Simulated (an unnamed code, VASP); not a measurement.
# MgSi: VASP beside the unnamed code

```
Mg Si
1.0
     2.90839    0.00000    0.02181
     0.00000    2.90839    0.00000
     0.03078    0.00000    4.10343
Mg Si
1 1
Cartesian
  0.0000 0.0000 0.0000
  1.4696 1.4542 2.0626
```

Change from the starting cell: strain +0.0150 x Voigt [0, 0, 0, 0, 1, 0], atoms carried along.

Alike in both runs: task single point; functional PBEsol; k mesh 16 × 16 × 12; occupations gaussian, width 0.15 eV; no spin polarisation.

|  | VASP | unnamed code |
| --- | --- | --- |
| version | VASP 6.6.1 | unnamed code |
| potentials or method | VASP PAW PBE potentials, release 64 (Mg, Si) | scalar-relativistic, plane waves, PAW |
| plane-wave cutoff (eV) | 520 | 420 |
| valence electrons in the cell | 6 | 14 |

The unnamed code gave:

| Quantity | Value |
| --- | --- |
| gap on the k mesh at the Fermi level (eV) | none |
| pressure (GPa) | -1.5 |
| largest component of the traceless stress (GPa) | 1.56 |

Task: Estimate VASP's values.

Result: gap on the k mesh at the Fermi level (eV): none; pressure (GPa): -1.6; largest component of the traceless stress (GPa): 1.59.

A gap of «none» marks a metal or a gap that the smearing closes. The two sets of potentials don't hold the same shells in valence.

Caveats: the PAW data sets were made with another functional, which shifts forces and pressure a little (VASP).

Cost of the runs:

|  | VASP | unnamed code |
| --- | --- | --- |
| wall time | not given | 37 s |
| run on | 1 core | 1 thread |
| processor | Intel Xeon 6975P-C (Granite Rapids) | Arm Neoverse N1 |
| launch command | `mpirun -np 1 vasp_std > vasp.out` | `dft run input.yaml --threads 1 --pin off --max-ram 1228MiB --backend cpu --events-out ev --progress --plain --runs-dir out` |

Each run was timed once on a host shared with other jobs, which can slow it. A time includes anything else that the run computed. The unnamed code was a development build.
